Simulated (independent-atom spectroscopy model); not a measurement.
Model calculation of the refractive index n = 1 − δ + i β from Henke atomic scattering factors, independent atoms; the tables cover 30 eV to 30 keV.

The intended calculation: MnP₄, density 4.066 g/cm³, photon energy 524.9 eV.

Task: This was typed. What does the program do?

```yaml
formula: MnP4
density: -4.066   # g/cm3
photon_energy: 524.9   # eV
```

Result: It refuses the input: density must be positive. The density has a minus sign. The sound input gives δ = 2.384e-03 and β = 6.391e-04.
